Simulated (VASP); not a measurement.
Crystal: CrN (Carlsbergite).

```
Cr N
1.0
     0.00000    2.07400    2.07400
     2.07400    0.00000    2.07400
     2.07400    2.07400    0.00000
Cr N
1 1
Direct
  0.00000 0.00000 0.00000
  0.50000 0.50000 0.50000
```

| Quantity | Value |
| --- | --- |
| Program | VASP 6.6.1 |
| Task | single point |
| Functional | PBE |
| Potentials or basis | VASP PAW PBE potentials, release 64 (Cr_pv, N) |
| Cutoff | 520 eV |
| k mesh | 11 × 11 × 11 |
| Occupations | fermi-dirac, width 0.05 eV |
| Spin | collinear spin, ferromagnetic start |
| Starting moments | [3.0, 0.0] μB |

On this cell: pressure -0.8 GPa; largest force zero by symmetry; net moment 2.42 μB per cell; site moments Cr +2.38; N -0.04 μB; band gap on the k mesh none (metal or under the smearing width).

The same run follows on a disturbed copy (atoms moved at random, drawn with an rms of 0.05 Å):

```
CELL_PARAMETERS angstrom
0.00000 2.07400 2.07400
2.07400 0.00000 2.07400
2.07400 2.07400 0.00000
ATOMIC_POSITIONS crystal
Cr 0.00205 0.97910 0.01041
N 0.48709 0.51484 0.49736
```

**Question.** What changes?

**Answer.** The energy (extrapolated to zero smearing) moves by +3.4 meV/atom; pressure 0.2 GPa; largest force 0.174 eV/Å; net moment 2.42 μB per cell; site moments Cr +2.38; N -0.04 μB; band gap on the k mesh none (metal or under the smearing width).

Forces in eV/Å, atoms in the order of the input:
```
Cr   0.094 -0.117  0.087
N   -0.094  0.117 -0.087
```

Stress tensor (GPa, compression positive):
```
 0.15 -0.14  0.10
-0.14  0.56 -0.13
 0.10 -0.13  0.02
```

Caveats: a cell with one magnetic atom can't hold antiferromagnetic order, which such compounds often take.

Timing: of two timed runs behind this (PBE single point; inputs of 2 atoms), the shorter took 29 s of wall time and the longer 4.5 min, on one MPI rank of Intel Xeon Platinum 8488C (Sapphire Rapids). Launch command: `mpirun -np 1 vasp_std > vasp.out`. The hosts were shared with other jobs.
